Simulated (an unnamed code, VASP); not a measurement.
**One calculation of MgZnO2, two programs**

```xyz
4
Lattice="3.2610 0.0000 0.0000 -1.6305 2.8241 0.0000 0.0000 0.0000 5.1387" Properties=species:S:1:pos:R:3 pbc="T T T"
Zn    1.6305    0.9414    0.0164
Mg    0.0000    1.8828    2.5526
O     1.6305    0.9414    2.0007
O     0.0000    1.8828    4.5361
```

Change from the starting cell: volume scaled by 0.96.

Alike in both runs: task single point; functional PBE; k mesh 9 × 9 × 5; occupations fermi-dirac, width 0.05 eV; no spin polarisation.

|  | VASP | unnamed code |
| --- | --- | --- |
| version | VASP 6.6.1 | unnamed code |
| potentials or method | VASP PAW PBE potentials, release 64 (Zn, Mg, O) | unnamed-code PAW |
| plane-wave cutoff (eV) | 520 | 420 |
| valence electrons in the cell | 26 | 34 |

|  | VASP | unnamed code | unnamed code less VASP |
| --- | --- | --- | --- |
| gap on the k mesh at the Fermi level (eV) | 1.80 | 1.82 | +0.017 |
| least direct gap on the mesh (eV) | 1.80 | 1.82 | +0.017 |
| pressure (GPa) | 4.9 | 4.6 | -0.31 |
| largest component of the traceless stress (GPa) | 0.22 | 0.23 | +0.014 |
| rms of the force components (eV/Å) | 0.040 | 0.013 | -0.0269 |

Atom by atom the forces differ by 0.028 eV/Å (rms over components). With one functional, cell and mesh, what is left measures potentials, basis and numerics. The two sets of potentials don't hold the same shells in valence.

Caveats: odd divisions of the mesh miss points on the zone boundary, where band edges often lie, so the gap on the mesh can be too wide (unnamed code); the pressure holds a Pulay correction of +0.6 GPa for the finite cutoff (unnamed code).

Cost of the runs:

|  | VASP | unnamed code |
| --- | --- | --- |
| wall time | not given | 1.2 s |
| run on | 1 core | 2 threads |
| processor | Intel Xeon Platinum 8559C (Emerald Rapids) | Intel Xeon 6975P-C (Granite Rapids) |
| launch command | `mpirun -np 1 vasp_std > vasp.out` | `dft run input.yaml --threads 2 --pin off --max-ram 5120MiB --backend cpu --events-out ev --progress --plain --runs-dir out` |

Each run was timed once on a host shared with other jobs, which can slow it. A time includes anything else that the run computed. The unnamed code was a development build. These times show the scale of the cost.
